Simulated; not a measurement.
## Sensitivity of the gradients in Ge with Ca replacing Ge to the input

Cell: a supercell of Ge (diamond type, Fd-3m) built from a structure deposited in the COD, with all atoms left at the host's positions.

```cif
data_CaGe53
_symmetry_space_group_name_H-M 'F-43m'
_symmetry_Int_Tables_number 216
_cell_length_a 16.9735
_cell_length_b 16.9735
_cell_length_c 16.9735
_cell_angle_alpha 90.000
_cell_angle_beta 90.000
_cell_angle_gamma 90.000
loop_
_atom_site_label
_atom_site_type_symbol
_atom_site_symmetry_multiplicity
_atom_site_Wyckoff_symbol
_atom_site_fract_x
_atom_site_fract_y
_atom_site_fract_z
Ca Ca 4 a 0.0000 0.0000 0.0000
Ge2 Ge 48 h 0.1667 0.0000 0.1667
Ge5 Ge 16 e 0.3333 0.8333 0.1667
Ge9 Ge 16 e 0.6667 0.6667 0.3333
Ge15 Ge 24 f 0.5000 0.6667 0.5000
Ge28 Ge 16 e 0.0833 0.9167 0.0833
Ge29 Ge 24 g 0.2500 0.9167 0.2500
Ge33 Ge 48 h 0.5833 0.7500 0.4167
Ge41 Ge 16 e 0.4167 0.5833 0.4167
Ge54 Ge 4 c 0.7500 0.2500 0.7500
```

One atom of each set is listed; the run and its k-mesh use a cell of 54 atoms with edges of 12.00, 12.00, 12.00 Å.

Reference run. The numbers come from a DFT calculation (PBE, plane waves and PAW, scalar-relativistic, 420 eV cutoff, Γ-centred 2×2×2 k-points, Fermi–Dirac smearing 0.01 eV, cell charge -2).

Task: The input is changed as follows: `hamiltonian.xc`: pbe → r2scan; `kpoints.mp_grid.grid`: [2, 2, 2] → [3, 3, 3]. What happens to V_zz (10²¹ V/m²) and η?

Result: 

```
site  V_zz reference  η reference  V_zz changed  η changed
  Ca            0.00            –          0.00          –
 Ge2           -1.88         0.66         -2.48       0.72
 Ge5            0.68         0.00          0.89       0.00
 Ge9            0.55         0.00          0.71       0.00
Ge15            0.31         0.59          0.36       0.79
Ge28          -12.49         0.00        -16.50       0.00
Ge29           -1.03         0.78          1.52       0.05
Ge33            0.75         0.68          1.04       0.71
Ge41           -0.12         0.00         -0.26       0.00
```

The largest change of V_zz along a kept axis is on Ge28, from -12.49 to -16.50. In per cent, |V_zz| changes by +32 on Ge (all sites that start above 2). Where |V_zz| stays above 0.1 and the axes keep their order, η moves most on Ge15, from 0.59 to 0.79. On Ge29 the largest principal value lies along another axis in the second run, so the two V_zz can't be compared directly. Other sites without a gradient aren't listed. The cutoff that the program takes moves with it, from 420 to 500 eV. The changed run opens a gap. SCF iterations: 14 and 9.

On the reference run: The run isn't spin-polarised, and a state with spin may lie lower. The defect repeats with the cell of 54 atoms, so it feels its images: sites between two images don't show the values beside a lone defect, and zeros or small values of η there can come from the images' arrangement. A uniform background compensates the cell's charge. The defect cell has no gap above 0.1 eV on its mesh, so the values can hang on the smearing and the k-mesh. The cell keeps the host's lattice, and with the defect in it the PBE pressure is 5 GPa (in a charged cell this depends on the convention for the mean potential). The neighbours have not yet relaxed around the defect (largest force 2.3 eV/Å), and relaxing can change the values around it severalfold.

Of two timed runs behind this (inputs of 54 atoms), the shorter took 1.7 min of wall time and the longer 5.2 min, on 4 threads of Arm Neoverse V1. Launch command: `dft run input.yaml --threads 4 --pin off --max-ram 8192MiB --backend cpu --events-out ev --progress --plain --runs-dir out`. The machines were shared with other jobs. The program was a development build.
